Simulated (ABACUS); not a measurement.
# Fe2O3 (Hematite) (R-3c) in ABACUS: equation of state

Aim: energy against volume of Fe2O3 (Hematite) in PBE, for its equilibrium volume and stiffness.

Everything below comes from runs of ABACUS 3.10.1. Logs are shortened: lines on timing, memory, paths and dates and some standing lists are left out, and cuts for length are marked.

**1. The crystal as given**

It takes space group R-3c (No. 167, trigonal). Conventional cell: a = 5.038 Å, b = 5.038 Å, c = 13.772 Å, α = 90.00°, β = 90.00°, γ = 120.00°. Fe (site symmetry 3) is surrounded by 6 O at 1.95 to 2.12 Å. O (site symmetry 2) has 4 Fe at 1.95 to 2.12 Å as nearest neighbours.

**2. Equation of state, PBE, collinear spin, ferromagnetic start, 9.49 Å³/atom (volume scaled by 0.94)**

Contents of INPUT:

```
INPUT_PARAMETERS
suffix              Fe2O3
calculation         scf
basis_type          pw
pseudo_dir          ./
symmetry            1
dft_functional      pbe
ecutwfc             90
pseudo_rcut         10
nspin               2
nbands              66
ks_solver           dav
smearing_method     fd
smearing_sigma      0.00367493
scf_thr             1e-08
scf_nmax            100
mixing_type         broyden
mixing_beta         0.4
cal_force           1
cal_stress          1
kpar                4
```

Contents of STRU:

```
ATOMIC_SPECIES
Fe 55.8450 Fe.upf
O 15.9990 O.upf

LATTICE_CONSTANT
1.8897261246

LATTICE_VECTORS
2.4675774079 1.4246564807 4.4969532964
-2.4675774079 1.4246564807 4.4969532964
0.0000000000 -2.8493129614 4.4969532964

ATOMIC_POSITIONS
Direct

Fe
0.0
4
0.3553000000 0.3553000000 0.3553000000 1 1 1 mag 3
0.1447000000 0.1447000000 0.1447000000 1 1 1 mag 3
0.6447000000 0.6447000000 0.6447000000 1 1 1 mag 3
0.8553000000 0.8553000000 0.8553000000 1 1 1 mag 3

O
0.0
6
0.5559000000 0.2500000000 0.9441000000 1 1 1 mag 0
0.2500000000 0.9441000000 0.5559000000 1 1 1 mag 0
0.9441000000 0.5559000000 0.2500000000 1 1 1 mag 0
0.4441000000 0.7500000000 0.0559000000 1 1 1 mag 0
0.7500000000 0.0559000000 0.4441000000 1 1 1 mag 0
0.0559000000 0.4441000000 0.7500000000 1 1 1 mag 0
```

Contents of KPT:

```
K_POINTS
0
Gamma
7 7 7 0 0 0
```

Potentials or basis: PseudoDojo NC SR 0.4.1 PBE standard, plane waves.

Command:

```
$ OMP_NUM_THREADS=1 mpirun -np 4 abacus > log
```

running log:

```text
ABACUS v3.10.1

               Atomic-orbital Based Ab-initio Computation at UStc

 ------------------------------------------------------------------------------------

 READING GENERAL INFORMATION
                           global_out_dir = OUT.Fe2O3/
                           global_in_card = INPUT
                               pseudo_dir = ./
[... 8 lines left out ...]

 READING ATOM TYPE 1
                               atom label = Fe
                      L=0, number of zeta = 1
                      L=1, number of zeta = 1
                      L=2, number of zeta = 1
             number of atom for this type = 4
               magnetization of element 1 = 3

 READING ATOM TYPE 2
                               atom label = O
                      L=0, number of zeta = 1
                      L=1, number of zeta = 1
                      L=2, number of zeta = 1
             number of atom for this type = 6
               magnetization of element 2 = 0

                        TOTAL ATOM NUMBER = 10
DIRECT COORDINATES
    atom                   x                   y                   z     mag                  vx                  vy                  vz
taud_Fe1            0.3553000000        0.3553000000        0.3553000000  3.0000        0.0000000000        0.0000000000        0.0000000000
taud_Fe2            0.1447000000        0.1447000000        0.1447000000  3.0000        0.0000000000        0.0000000000        0.0000000000
taud_Fe3            0.6447000000        0.6447000000        0.6447000000  3.0000        0.0000000000        0.0000000000        0.0000000000
taud_Fe4            0.8553000000        0.8553000000        0.8553000000  3.0000        0.0000000000        0.0000000000        0.0000000000
taud_O1            0.5559000000        0.2500000000        0.9441000000  0.0000        0.0000000000        0.0000000000        0.0000000000
taud_O2            0.2500000000        0.9441000000        0.5559000000  0.0000        0.0000000000        0.0000000000        0.0000000000
taud_O3            0.9441000000        0.5559000000        0.2500000000  0.0000        0.0000000000        0.0000000000        0.0000000000
taud_O4            0.4441000000        0.7500000000        0.0559000000  0.0000        0.0000000000        0.0000000000        0.0000000000
taud_O5            0.7500000000        0.0559000000        0.4441000000  0.0000        0.0000000000        0.0000000000        0.0000000000
taud_O6            0.0559000000        0.4441000000        0.7500000000  0.0000        0.0000000000        0.0000000000        0.0000000000

                          Volume (Bohr^3) = 640.099
                             Volume (A^3) = 94.8528

 Lattice vectors: (Cartesian coordinate: in unit of a_0)
             +2.46758            +1.42466            +4.49695
             -2.46758            +1.42466            +4.49695
                   +0            -2.84931            +4.49695
 Reciprocal vectors: (Cartesian coordinate: in unit of 2 pi/a_0)
            +0.202628           +0.116987          +0.0741243
            -0.202628           +0.116987          +0.0741243
                   +0           -0.233975          +0.0741243
 The esolver type has been set to : ksdft_pw

                PAO radial cut off (Bohr) = 10

 Read in pseudopotential file is Fe.upf
                     pseudopotential type = NC
          exchange-correlation functional = PBE
                 nonlocal core correction = 1
                        valence electrons = 16
                                     lmax = 2
                           number of zeta = 4
                     number of projectors = 6
                           L of projector = 0
[... 5 lines left out ...]
                PAO radial cut off (Bohr) = 10

 Read in pseudopotential file is O.upf
                     pseudopotential type = NC
          exchange-correlation functional = PBE
                 nonlocal core correction = 1
                        valence electrons = 6
                                     lmax = 2
                           number of zeta = 2
                     number of projectors = 5
                           L of projector = 0
                           L of projector = 0
                           L of projector = 1
                           L of projector = 1
                           L of projector = 2
     initial pseudo atomic orbital number = 64
 The readin total magnetization is 12

 SETUP THE ELECTRONS NUMBER
            electron number of element Fe = 16
      total electron number of element Fe = 64
             electron number of element O = 6
       total electron number of element O = 36
            AUTOSET number of electrons:  = 100
                           occupied bands = 50
                                   NBANDS = 66
                                   NLOCAL = 90

%%%%%%%%%%%%%%%%%%%%%%%%%%%%%%%%%%%%%%%%%%%%%%%%%%%%%%%%%%%%%%%%%%%%%%%%%%%%%%%%%%%%%%%%%%%%%%%%%%%%%%%%%%
 Warning: the number of valence electrons in pseudopotential > 8 for Fe: [Ar] 3d6 4s2
 Pseudopotentials with additional electrons can yield (more) accurate outcomes, but may be less efficient.
 If you're confident that your chosen pseudopotential is appropriate, you can safely ignore this warning.
%%%%%%%%%%%%%%%%%%%%%%%%%%%%%%%%%%%%%%%%%%%%%%%%%%%%%%%%%%%%%%%%%%%%%%%%%%%%%%%%%%%%%%%%%%%%%%%%%%%%%%%%%%

 SETUP THE PLANE WAVE BASIS
 energy cutoff for charge/potential (unit:Ry) = 360
            fft grid for charge/potential = [ 64, 64, 64 ]
                        fft grid division = [ 1, 1, 1 ]
        big fft grid for charge/potential = [ 64, 64, 64 ]
                                     nbxx = 262144
                                     nrxx = 262144

 SETUP PLANE WAVES FOR CHARGE/POTENTIAL
                    number of plane waves = 73821
                         number of sticks = 2385

 PARALLEL PW FOR CHARGE/POTENTIAL
     PROC   COLUMNS(POT)             PW
[... 41 lines left out ...]
              PURE POINT GROUP OPERATIONS = 6
                   SPACE GROUP OPERATIONS = 12
                                       C2 = 0
                                       C3 = 2
                                       C4 = 0
                                       C6 = 0
                                       S1 = 0
                                       S3 = 0
                                       S4 = 0
                                       S6 = 2
                              POINT GROUP = S_6
                                       C2 = 3
                                       C3 = 2
                                       C4 = 0
                                       C6 = 0
                                       S1 = 3
                                       S3 = 0
                                       S4 = 0
                                       S6 = 2
               POINT GROUP IN SPACE GROUP = D_3d

 SETUP K-POINTS
                                    nspin = 2
                   Input type of k points = Monkhorst-Pack(Gamma)
                                   nkstot = 343
                       right hand lattice = 1
(for reciprocal lattice: )
                             BRAVAIS TYPE = 7
                     BRAVAIS LATTICE NAME = 07. Rhombohedral (Trigonal) cell
                                    ibrav = 7
                       right hand lattice = 1
(for k-lattice: )
                             BRAVAIS TYPE = 7
                     BRAVAIS LATTICE NAME = 07. Rhombohedral (Trigonal) cell
                                    ibrav = 7
                       right hand lattice = 1
                        ROTATION MATRICES = 12
                               nkstot_ibz = 44
K-POINTS REDUCTION ACCORDING TO SYMMETRY
     IBZ    DIRECT_X    DIRECT_Y    DIRECT_Z  WEIGHT  ibz2bz
       1  0.00000000  0.00000000  0.00000000  0.0029       0
       2  0.14285714  0.00000000  0.00000000  0.0175       1
       3  0.28571429  0.00000000  0.00000000  0.0175       2
       4  0.42857143  0.00000000  0.00000000  0.0175       3
       5  0.14285714  0.14285714  0.00000000  0.0175       8
       6  0.28571429  0.14285714  0.00000000  0.0350       9
[... 22 lines left out ...]
      29 -0.42857143  0.42857143  0.14285714  0.0350      74
      30 -0.28571429  0.42857143  0.14285714  0.0350      75
[... 14 further k points ...]

                               nkstot now = 44
[... K-POINTS DIRECT COORDINATES: 44 rows ...]

           k-point number in this process = 11
       minimum distributed K point number = 11
[... stars of the k points ...]
                             nks(nspin=2) = 22
                          nkstot(nspin=2) = 88

[... K-POINTS CARTESIAN COORDINATES: 22 rows ...]

[... K-POINTS DIRECT COORDINATES: 22 rows ...]

 SETUP PLANE WAVES FOR WAVE FUNCTIONS
     energy cutoff for wavefunc (unit:Ry) = 90
              fft grid for wave functions = [ 64, 64, 64 ]
                    number of plane waves = 10497
                         number of sticks = 647

 PARALLEL PW FOR WAVE FUNCTIONS
     PROC   COLUMNS(POT)             PW
        1            647          10497
 --------------- sum -------------------
        1            647          10497

 SETUP NONLOCAL PSEUDOPOTENTIALS IN PLANE WAVE BASIS
 Fe non-local projectors:
 projector 1 L=0
 projector 2 L=0
 projector 3 L=1
 projector 4 L=1
 projector 5 L=2
 projector 6 L=2
 O non-local projectors:
 projector 1 L=0
 projector 2 L=0
 projector 3 L=1
 projector 4 L=1
 projector 5 L=2
      TOTAL NUMBER OF NONLOCAL PROJECTORS = 150

 Init Non-Local PseudoPotential table :
 Init Non-Local-Pseudopotential done.

                                     npwx = 9233

 Make real space PAO into reciprocal space.
       max mesh points in Pseudopotential = 1001
     dq(describe PAO in reciprocal space) = 0.01
                                    max q = 1143

 number of pseudo atomic orbitals for Fe is 4
WARNING: norm of atomic wavefunction # 4 of atomic type Fe is 0.999905, renormalized

 number of pseudo atomic orbitals for O is 2

 -------------------------------------------
 SELF-CONSISTENT
 -------------------------------------------
                                 init_chg = atomic

 PW ALGORITHM --------------- ION=   1  ELEC=   1--------------------------------

          total magnetism (Bohr mag/cell) = 15.1297
       absolute magnetism (Bohr mag/cell) = 15.1297
                        nelec for spin up = 57.5649
                      nelec for spin down = 42.4351
[... 177 lines left out ...]
 Density error is 7.63283753895e-09
                          Error Threshold = 2.98368896254e-11
----------------------------------------------------------
     Energy           Rydberg                 eV
----------------------------------------------------------
 E_KohnSham     -1201.0300921758     -16340.8527230555
 E_KS(sigma->0) -1201.0266920078     -16340.8064613976
 E_Harris       -1201.0301895950     -16340.8540485123
 E_band         -88.2611803485       -1200.8549649451
 E_one_elec     -573.1692149160      -7798.3672410445
 E_Hartree      341.8574017669       4651.2085675047
 E_xc           -192.3789401244      -2617.4497608922
 E_Ewald        -777.3325385664      -10576.1517653077
 E_entropy(-TS) -0.0068003358        -0.0925233158
 E_descf        0.0000000000         0.0000000000
 E_exx          0.0000000000         0.0000000000
 E_Fermi        0.9373376101         12.7531324471
----------------------------------------------------------

 charge density convergence is achieved
 final etot is -16340.852723 eV
 EFERMI = 12.753132447 eV

 STATE ENERGY(eV) AND OCCUPATIONS    NSPIN == 2
SPIN UP :
 1/11 kpoint (Cartesian) = 0.0000 0.0000 0.0000 (9211 pws)
       1       -77.2674     0.00291545
       2       -77.2636     0.00291545
       3       -77.2616     0.00291545
       4       -77.2585     0.00291545
       5       -43.4484     0.00291545
       6       -43.4388     0.00291545
[... 398 lines left out ...]
      65        22.7666        0.00000
      66        23.6936        0.00000

[... levels at 16 further k points ...]

------------------------------------------------------------------------------------------
 TOTAL-FORCE (eV/Angstrom)
------------------------------------------------------------------------------------------
                       Fe1         0.0000000000         0.0000000000        -1.0324645468
                       Fe2         0.0000000000         0.0000000000         1.0324645468
                       Fe3         0.0000000000         0.0000000000         1.0324645468
                       Fe4         0.0000000000         0.0000000000        -1.0324645468
                        O1         0.0380321320         0.0658735849         0.0000000000
                        O2         0.0380321320        -0.0658735849         0.0000000000
                        O3        -0.0760642640         0.0000000000         0.0000000000
                        O4        -0.0380321320        -0.0658735849         0.0000000000
                        O5        -0.0380321320         0.0658735849         0.0000000000
                        O6         0.0760642640         0.0000000000         0.0000000000
------------------------------------------------------------------------------------------

----------------------------------------------------------------
 TOTAL-STRESS (KBAR)
----------------------------------------------------------------
        97.3235237621         0.0000000000        -0.0000000000
        -0.0000000000        97.3235237617        -0.0000000000
         0.0000000000         0.0000000000        74.5399402591
----------------------------------------------------------------
 TOTAL-PRESSURE: 89.728996 KBAR

 --------------------------------------------
 !FINAL_ETOT_IS -16340.8527230555300775 eV
 --------------------------------------------
```

Wall time 5.7 min (4 MPI ranks of Intel Xeon Platinum 8488C (Sapphire Rapids), shared host); peak memory 2.1 GiB.

Results:

```yaml
Free_energy: -16340.8527 eV
Pressure: 9.0 GPa
Largest_force: 1.032 eV/Å
Band_gap_on_the_k_mesh: none (metal or under the smearing width)
Net_moment: 14.16 μB per cell
Absolute_moment: 14.18 μB per cell
```

Caveat: semilocal functionals often make such compounds metallic where correlation or magnetic order opens a gap, which also shifts bond lengths; only a ferromagnetic start was run, and an antiferromagnetic order may lie lower in energy; forces of over 1 eV/Å show positions far from the minimum, so gaps and moduli don't describe the material at rest.

(Part 1 of 2 ends here.)
